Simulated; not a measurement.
A run of the program is set up as follows.

The input input.yaml:

```yaml
crystal:
  lattice:
    - [10.79, 0.0, 0.0]
    - [0.0, 3.82, 0.0]
    - [0.0, 0.0, 4.38]
  atoms:
    - { symbol: Se, position: [0.148, 0.25, 0.503] }
    - { symbol: Se, position: [0.648, 0.25, 0.997] }
    - { symbol: Se, position: [0.352, 0.75, 0.003] }
    - { symbol: Se, position: [0.852, 0.75, 0.497] }
    - { symbol: Ge, position: [0.879, 0.25, 0.106] }
    - { symbol: Ge, position: [0.379, 0.25, 0.394] }
    - { symbol: Ge, position: [0.621, 0.75, 0.606] }
    - { symbol: Ge, position: [0.121, 0.75, 0.894] }
hamiltonian:
  xc: pbesol
  pseudopotentials: { kind: paw }
kpoints:
  mp_grid: { grid: [3, 7, 6] }
scf:
  occupations: { method: fermi_dirac, width: 0.05 }
output:
  forces: true
  stress: true
relax:
  f_tol: 0.01
  max_steps: 40
  cell: { stress_tol: 0.05 }
```

Potentials or basis: built-in PAW.

Command:

```console
$ dft run input.yaml --threads 4 --pin off --max-ram 11264MiB --backend cpu --events-out ev --progress --plain --runs-dir out
```

**Question.** Predict the space group after relaxing (to 0.05 Å).

**Answer.** Pnma (No. 62).

**Question.** Estimate the relaxed cell.

**Answer.** a = 10.744 Å, b = 3.858 Å, c = 4.253 Å, α = 90.00°, β = 90.00°, γ = 90.00°.

**Question.** Estimate the relaxed volume.

**Answer.** 22.04 Å³/atom.

Step by step:
| step | energy change (eV) | largest force (eV/Å) | volume (Å³) |
| --- | --- | --- | --- |
| 1 | 0.0000 | 0.2004 | 180.53 |
| 2 | -0.0015 | 0.0943 | 172.28 |
| 3 | -0.0259 | 0.0439 | 176.82 |
| 4 | -0.0283 | 0.0360 | 176.30 |
| 5 | -0.0289 | 0.0232 | 176.15 |
| 6 | -0.0295 | 0.0021 | 176.32 |
| 7 | -0.0289 | 0.0021 | 176.32 |

Caveat: the plane-wave basis is chosen anew once the cell has moved, so the energies of steps on either side of that aren't comparable; the PAW data sets come from PBE, with cores solved anew for the run's functional, which leaves a small shift of forces and pressure.

The PBEsol cell relaxation behind this (8 atoms in its input) needed 74 s of wall time on 4 threads of Intel Xeon at 2.7 GHz, with a peak memory of 0.83 GiB. The host was shared, so the time is rough. The program was a development build.
